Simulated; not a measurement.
## GaN (P6_3mc): PBEsol against r²SCAN and LDA

```xyz
4
Lattice="3.1826 0.0000 0.0000 -1.5913 2.7562 0.0000 0.0000 0.0000 5.1854" Properties=species:S:1:pos:R:3 pbc="T T T"
Ga    0.0000    1.8375   -0.0042
Ga    1.5913    0.9187    2.5885
N     0.0000    1.8375    1.9487
N     1.5913    0.9187    4.5414
```

This cell (11.37 Å³ an atom) was relaxed by PAW under PBEsol, and each functional gets its own cell relaxed so. Quantity: Kohn-Sham band edges (generalised Kohn-Sham for r²SCAN; the gap between refined extrema, the direct gap on the fine mesh).

Runs: (1) PBEsol, all-electron LAPW, scalar-relativistic; k mesh 8×8×4, fixed occupations, basis error target 1 meV/atom. (2) r²SCAN, all-electron LAPW, scalar-relativistic; k mesh 8×8×4, fixed occupations, basis error target 1 meV/atom. (3) LDA, all-electron LAPW, scalar-relativistic; k mesh 8×8×4, fixed occupations, basis error target 1 meV/atom.

Under PBEsol: gap = 1.89 eV, least direct gap = 1.89 eV, electron conductivity mass = 0.168 mₑ, ε∞ without local fields (PAW) = 6.08.

**Question.** Which way does r²SCAN move the volume, and by how much?

**Answer.** a = 3.183, c = 5.184 Å, 11.37 Å³ an atom: the same within 0.1 %.

**Question.** What does r²SCAN give for these quantities?

**Answer.** 

```tsv
quantity	PBEsol	r²SCAN	change
gap	1.89 eV	2.37 eV	+25 %
least direct gap	1.89 eV	2.37 eV	+25 %
electron conductivity mass	0.168 mₑ	0.183 mₑ	+9 %
ε∞ without local fields (PAW)	6.08	5.37	-12 %
```

**Question.** Which way does LDA move the volume, and by how much?

**Answer.** a = 3.152, c = 5.138 Å, 11.05 Å³ an atom: 2.8 % smaller.

**Question.** What does LDA give for these quantities?

**Answer.** 

| quantity | PBEsol | LDA | change |
| --- | --- | --- | --- |
| gap | 1.89 eV | 2.13 eV | +13 % |
| least direct gap | 1.89 eV | 2.13 eV | +13 % |
| electron conductivity mass | 0.168 mₑ | 0.189 mₑ | +13 % |
| ε∞ without local fields (PAW) | 6.08 | 5.91 | -3 % |

Caveats: no spin-orbit coupling on heavy atoms; semilocal gaps are low, and light masses and ε∞ follow the gap.

Run times: 9 timed runs behind this (inputs of 4 atoms) took 16 s to 2.3 min of wall time each (median 89 s), on 2 threads of Arm Neoverse V1 or Arm Neoverse V2. Among them: PBEsol band structure (2 runs), 81 to 89 s each; r2SCAN band structure (2 runs), 1.8 to 2.1 min each; LDA band structure (2 runs), 1.9 to 2.3 min each. Launch command: `dft run input.yaml --threads 2 --pin off --max-ram 6144MiB --backend cpu --events-out ev --progress --plain --runs-dir out`. The times give a sense of scale, and aren't a controlled comparison. The hosts were shared with other jobs. The program was a development build.
